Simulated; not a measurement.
Crystal: EuFe2As2.

```
Eu As Fe
1.0
     0.00000    2.77730    6.02950
     2.74915    0.00000    6.02950
     2.74915    2.77730    0.00000
Eu As Fe
1 2 2
Direct
  0.00000 0.00000 0.00000
  0.63680 0.63680 0.36320
  0.36320 0.36320 0.63680
  0.25000 0.25000 0.25000
  0.75000 0.75000 0.75000
```

Base run:

| Item | Value |
| --- | --- |
| Program | unnamed code |
| Functional | LDA |
| Potentials or basis | built-in PAW |
| Cutoff | 420 eV |
| Density cutoff | 1680 eV |
| k mesh | 5 × 5 × 5 |
| Occupations | fermi-dirac, width 0.05 eV |
| Spin | non-collinear spin, ferromagnetic start, spin-orbit coupling |
| Starting moments | [[0.0, 0.0, 7.0], [0.0, 0.0, 0.0], [0.0, 0.0, 0.0], [0.0, 0.0, 3.0], [0.0, 0.0, 3.0]] μB |

Its results: band gap on the k mesh none (metal or under the smearing width); pressure -14.5 GPa; net moment 7.89 μB per cell; largest force 1.400 eV/Å.

**Question.** The run is repeated on the same cell with these changes: functional from LDA to r2SCAN; cutoff from 420 eV to 500 eV; density cutoff from 1680 eV to 2000 eV. What comes out?

**Answer.** Band gap on the k mesh none (metal or under the smearing width); pressure 1.8 GPa; net moment 12.37 μB per cell; largest force 1.207 eV/Å.

Caveats: without U or exact exchange the f levels are misplaced, which can close gaps and shift moments and volumes; only a ferromagnetic start was run, and an antiferromagnetic order may lie lower in energy; the PAW data sets come from PBE, with cores solved anew for the run's functional, which leaves a small shift of forces and pressure; forces of over 1 eV/Å show positions far from the minimum, so gaps and moduli don't describe the material at rest; the magnetic or orbital state may not be the lowest (some runs).

Not every run made on this cell is shown here.

Wall time of the runs with 5 atoms in the input: LDA band structure with spin-orbit coupling, 1.9 min on 2 threads of AMD EPYC 9R45 (Zen 5); r2SCAN band structure with spin-orbit coupling, 5.2 min on 2 threads of Intel Xeon 6975P-C (Granite Rapids). Launch command: `dft run input.yaml --threads 2 --pin off --max-ram 5632MiB --backend cpu --events-out ev --progress --plain --runs-dir out`. Each time covers all that its run computed. The hosts were shared with other jobs. The program was a development build.
